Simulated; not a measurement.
Crystal: MnCuO2 (Crednerite).

```xyz
4
Lattice="2.7650 -1.4420 0.0000 2.7650 1.4420 0.0000 -1.4867 0.0000 5.7075" Properties=species:S:1:pos:R:3 pbc="T T T"
Cu    2.0216    0.0000    2.8538
Mn    0.0000    0.0000    0.0000
O     1.9554    0.0000    4.8914
O     2.0879    0.0000    0.8162
```

Alike in all runs: program unnamed; functional PBEsol; potentials or basis built-in PAW; cutoff 420 eV (not typed: the program's choice for these potentials); k mesh 10 × 10 × 5; occupations fermi-dirac, width 0.05 eV.

The same cell was started in several ways:

```tsv
start	free energy over the lowest (meV/atom)	net moment (μB)	site or absolute moments (μB)	gap
collinear spin, random start of up to 2.04 μB	0.0	3.77	Cu +0.03; Mn +2.82; O +0.08	none (metal or under the smearing width)
collinear spin, ferromagnetic start of up to 5.5 μB	0.0	3.77	Cu +0.03; Mn +2.82; O +0.08	none (metal or under the smearing width)
no spin polarisation	200.0	-	-	none (metal or under the smearing width)
collinear spin, ferromagnetic start of up to 4 μB	0.0	3.77	Cu +0.03; Mn +2.82; O +0.08	none (metal or under the smearing width)
collinear spin, antiferromagnetic start of up to 4 μB	0.0	-3.77	Cu -0.03; Mn -2.82; O -0.08	none (metal or under the smearing width)
collinear spin, ferrimagnetic start of up to 2 μB	0.0	-3.77	Cu -0.03; Mn -2.82; O -0.08	none (metal or under the smearing width)
```

Allowing spin polarisation gains 200 meV/atom. A still lower state may exist.

Caveats: the cell is far from rest, so the order of the states can change on relaxing; semilocal functionals often make such compounds metallic where correlation or magnetic order opens a gap, which also shifts bond lengths.

Run times: 6 timed runs behind this (PBEsol single point; inputs of 4 atoms) took 6 to 15 s of wall time each (median 13 s), on 2 threads of Arm Neoverse V2. Launch command: `dft run input.yaml --threads 2 --pin off --max-ram 5632MiB --backend cpu --events-out ev --progress --plain --runs-dir out`. The hosts were shared, and the program was a development build.
